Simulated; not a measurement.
**Zn2SeS under changes of volume**

One of the cells (21.103 Å³/atom); the others are scaled copies at fixed shape and fractional positions:

```
Se Zn S
1.0
     1.95375    1.12800    6.38365
    -1.95375    1.12800    6.38365
     0.00000   -2.25600    6.38365
Se Zn S
1 2 1
Cartesian
  0.0000 0.0000 11.9603
  0.0000 0.0000 9.5061
  0.0000 0.0000 0.0717
  0.0000 0.0000 2.4006
```

The cell comes from a database or a generator and needn't be the stable form of this composition.

```yaml
Program: an electronic-structure code
Functional: PBEsol
Potentials_or_basis: built-in PAW
Cutoff: "420 eV (not typed: the program's choice for these potentials)"
k_mesh: 8 × 8 × 8
Occupations: fermi-dirac, width 0.05 eV
Spin: no spin polarisation
```

| volume (Å³/atom) | energy over the lowest point (meV/atom) | pressure (GPa) | gap on the mesh (eV) | largest force (eV/Å) |
| --- | --- | --- | --- | --- |
| 19.837 | 9.69 | 3.6 | 1.61 | 0.076 |
| 20.259 | 2.66 | 1.8 | 1.53 | 0.055 |
| 20.681 | 0.00 | 0.2 | 1.45 | 0.035 |
| 21.103 | 1.25 | -1.2 | 1.37 | 0.018 |
| 21.525 | 6.00 | -2.4 | 1.29 | 0.010 |
| 21.947 | 13.87 | -3.5 | 1.22 | 0.022 |
| 22.369 | ? | ? | ? | ? |

What does the run at 22.369 Å³/atom give?

Energy over the lowest point 24.54 meV/atom; pressure -4.5 GPa; gap on the mesh 1.14 eV; largest force 0.036 eV/Å.

Worked out: A Birch-Murnaghan fit of order 3 (a polynomial in V^(-2/3)) to the other rows has its minimum at 20.75 Å³/atom with B0 = V·E''(V) = 72 GPa and B' = 4.5 at fixed shape and positions, which overstates the stiffness. It gives 24.54 meV/atom at 22.369 Å³/atom, against the run's 24.54, and -dE/dV = -4.5 GPa, against -4.5. A straight line through the other rows of the gap, of slope -3.89 eV per unit of ln V (its deformation potential), extrapolates to 1.14 eV, against the run's 1.14.

Energies are extrapolated to zero smearing.

Caveats: the PAW data sets come from PBE, with cores solved anew for the run's functional, which leaves a small shift of forces and pressure.

A mesh can miss the band edges. Spin-orbit coupling on Se is left out.

Timing: 7 timed runs behind this (PBEsol single point; inputs of 4 atoms) took 13 to 20 s of wall time each (median 19 s), on one thread of Intel Xeon at 2.3 GHz. Launch command: `dft run input.yaml --threads 1 --pin off --max-ram 3584MiB --backend cpu --events-out ev --progress --plain --runs-dir out`. The hosts were shared with other jobs. The program was a development build.
